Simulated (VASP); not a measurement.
**ZnS in VASP: one cell, several levels of theory**

What does VASP give for ZnS built on the zincblende prototype, the cell held fixed? Runs: PBE, r2SCAN, LDA, PBEsol, the dielectric response in PBE. The results are then set beside those of the unnamed code for the same cell.

Program: VASP 6.6.1. PAW datasets, plane waves. (Simulation; spin polarisation is off.)

### Step 1. The system as given

The cell comes from an earlier relaxation with r2SCAN in another program.

Space group F-43m (No. 216), cubic; conventional cell a = 5.388 Å, 19.55 Å³ an atom. Zn has 4 S at 2.33 Å; S has 4 Zn at 2.33 Å.

Coordinates:

```cif
data_structure
_symmetry_space_group_name_H-M 'P 1'
_symmetry_Int_Tables_number 1
_cell_length_a 3.8100
_cell_length_b 3.8100
_cell_length_c 3.8100
_cell_angle_alpha 60.000
_cell_angle_beta 60.000
_cell_angle_gamma 60.000
_cell_volume 39.11
loop_
_atom_site_label
_atom_site_type_symbol
_atom_site_fract_x
_atom_site_fract_y
_atom_site_fract_z
_atom_site_occupancy
Zn1 Zn 0.00000 0.00000 0.00000 1
S1 S 0.25000 0.25000 0.25000 1
```

### Step 2. PBE

File INCAR:

```
ENCUT = 520.000000
SIGMA = 0.020000
EDIFF = 1.00e-07
GGA = PE
PREC = Accurate
IBRION = -1
ISIF = 2
ISMEAR = -1
NBANDS = 16
NELM = 120
NSW = 0
LASPH = .TRUE.
LCHARG = .FALSE.
LWAVE = .FALSE.
LREAL = .FALSE.
```

File KPOINTS:

```
KPOINTS created by Atomic Simulation Environment
0
Gamma
8 8 8
0 0 0
```

File KPOINTS_OPT:

```
special points
6
Reciprocal
0.0000000000 0.0000000000 0.0000000000 1
0.5000000000 0.0000000000 0.5000000000 1
0.5000000000 0.2500000000 0.7500000000 1
0.3750000000 0.3750000000 0.7500000000 1
0.5000000000 0.5000000000 0.5000000000 1
0.6250000000 0.2500000000 0.6250000000 1
```

File POSCAR:

```
Zn S
 1.0000000000000000
     0.0000000000000000    2.6940858295611427    2.6940858295611427
     2.6940858295611427    0.0000000000000000    2.6940858295611427
     2.6940858295611427    2.6940858295611427   -0.0000000000000000
 Zn  S
   1   1
Cartesian
  0.0000000000000000  0.0000000000000000 -0.0000000000000000
  1.3470429147805714  1.3470429147805714  1.3470429147805714
```

Potentials: the recommended PBE PAW datasets, 18 valence electrons in the neutral cell.

### Step 3. Single point with r2SCAN

File INCAR:

```
ENCUT = 520.000000
SIGMA = 0.010000
EDIFF = 1.00e-07
ALGO = Normal
METAGGA = R2SCAN
PREC = Accurate
IBRION = -1
ISIF = 2
ISMEAR = 0
NBANDS = 16
NELM = 120
NSW = 0
LASPH = .TRUE.
LCHARG = .FALSE.
LWAVE = .FALSE.
LREAL = .FALSE.
```

KPOINTS is that of step 2.

KPOINTS_OPT is that of step 2.

POSCAR is that of step 2.

### Step 4. LDA at this geometry

Changes to INCAR since step 3:

```diff
@@ -3,4 +3,3 @@
 EDIFF = 1.00e-07
-ALGO = Normal
-METAGGA = R2SCAN
+GGA = CA
 PREC = Accurate
```

KPOINTS is that of step 3.

KPOINTS_OPT is that of step 3.

POSCAR is that of step 3.

Potentials: the recommended LDA PAW datasets, 18 valence electrons in the neutral cell.

### Step 5. PBEsol

Changes to INCAR since step 4:

```diff
@@ -3,3 +3,3 @@
 EDIFF = 1.00e-07
-GGA = CA
+GGA = PS
 PREC = Accurate
```

KPOINTS is that of step 4.

KPOINTS_OPT is that of step 4.

POSCAR is that of step 4.

Potentials: the recommended PBE PAW datasets, 18 valence electrons in the neutral cell.

### Step 6. Linear response to a field, PBE

File INCAR:

```
ENCUT = 520.000000
SIGMA = 0.010000
EDIFF = 1.00e-08
GGA = PE
PREC = Accurate
IBRION = -1
ISIF = 2
ISMEAR = 0
NBANDS = 16
NELM = 120
NSW = 0
LASPH = .TRUE.
LCHARG = .FALSE.
LEPSILON = .TRUE.
LWAVE = .FALSE.
LREAL = .FALSE.
```

File KPOINTS:

```
KPOINTS created by Atomic Simulation Environment
0
Gamma
10 10 10
0 0 0
```

POSCAR is that of step 5.

Q: Predict the outcome of this session. Wanted: for each run, gap; pressure; the unnamed code: gap; the unnamed code: pressure.

As calculated:

| level | gap (eV) | pressure (GPa) | unnamed code: gap (eV) | unnamed code: pressure (GPa) |
| --- | --- | --- | --- | --- |
| PBE | 2.15 | 2.45 | 2.15 | 2.29 |
| r2SCAN | 2.72 | 0.07 | 2.71 | 0.04 |
| LDA | 1.93 | -3.76 | 1.90 | -3.96 |
| PBEsol | 2.02 | -1.14 | 2.01 | -1.34 |

| quantity | VASP | unnamed code |
| --- | --- | --- |
| ε∞, PBE | 5.92 | 5.93 |
| Born charge of Zn (e) | +2.00 | +1.98 |
| Born charge of S (e) | -2.00 | -1.98 |

The gap runs from 1.93 eV (LDA) to 2.72 eV (r2SCAN). A measured gap is 3.839 eV (2 K; a printed reference work, data compilation). The misses are: PBE -1.69, r2SCAN -1.12, LDA -1.91, PBEsol -1.82 eV; r2SCAN comes nearest. The calculation is for fixed nuclei; the measurement holds lattice motion too. The pressure is highest with PBE (2.5 GPa) and lowest with LDA (-3.8 GPa), which orders the cells that they would relax to. The two programs agree on the gap within 0.04 eV, far less than the spread between functionals. A mean ε∞ of 5.9 means a refractive index near 2.43 below the gap. The unnamed code refines its mesh for the response by itself, so the meshes differ. The two codes have different PAW datasets and cutoffs. LDA means the Perdew–Zunger form in VASP and the Perdew–Wang form in the unnamed code.

**Sources of the measured values.**

X-ray diffraction on polycrystalline, (111)-oriented films evaporated onto glass gives an average cubic lattice constant of $0.5407$ nm [2]. Zn K-edge EXAFS on a commercial powder gives a first-shell Zn–S distance of $2.34$ Å [6], which matches the bond length implied by that lattice constant.

Two optical gaps come from Tauc plots of thin films: $3.75$ eV at room temperature for a film made by decomposing a spin-coated xanthate at 250 °C, which its source regards as the expected bulk value [3], and $3.54$ eV for the evaporated films [2]. The usual room-temperature gap is about $3.7$ eV, so the second is somewhat low.

At the Zn K edge, a ground natural sphalerite has its first-derivative edge energy at $9662.0$ eV, with the Zn foil set to 9659 eV [4]. An Fe-bearing natural crystal with ZnO and ZnCO$_3$ inclusions shows features at $9662.6$ and $9665.2$ eV, assigned mainly to ZnS by comparison with reference spectra [5]. Their separation, $2.6$ eV, is less sensitive to the energy calibration than the absolute positions, but the upper feature shifts to higher energy at some spots of the crystal.

Photoemission gives a Zn $2p_{3/2}$ binding energy of $1022.2$ eV and a $2p$ spin–orbit splitting of $23.2$ eV [3]. Cd lines are reported alongside them, so both values may belong to a mixed Cd–Zn sulfide film.

The most doubtful value is the formation enthalpy at 298 K, $-190.7 \pm 0.8$ kJ/mol, from dissolution calorimetry on bulk pieces [1]. The reference value listed in the same source is $-207 \pm 4$ kJ/mol, a discrepancy far beyond the quoted uncertainties.

Sources

[1] "Observation of Negative Surface and Interface Energies of Quantum Dots" (2022, arXiv:2210.16616)
[2] "Effect of the Source toSubstrate Distance on Structural, Optoelectronic, and Thermoelectric Properties of Zinc Sulfide Thin Films" (2024, arXiv:2404.02404)
[3] "The deposition of thin films of cadmium zinc sulfide Cd1−xZnxS at 250 °C from spin-coated xanthato complexes: a potential route to window layers for photovoltaic cells" (2017, doi:10.1007/s10853-017-1872-1)
[4] "Zinc K-edge XANES spectroscopy of mineral and organic standards" (2019, doi:10.1107/S160057751900540X)
[5] "Combined micro X-ray absorption and fluorescence spectroscopy to map phases of complex systems: the case of sphalerite" (2019, doi:10.1038/s41598-019-55347-9)
[6] "The Critical Role of Thioacetamide Concentration in the Formation of ZnO/ZnS Heterostructures by Sol-Gel Process" (2018, doi:10.3390/nano8020055)

A printed reference work, data compilation reports, for a bulk crystal of ZnS at 2 K: band gap 3.839 eV.
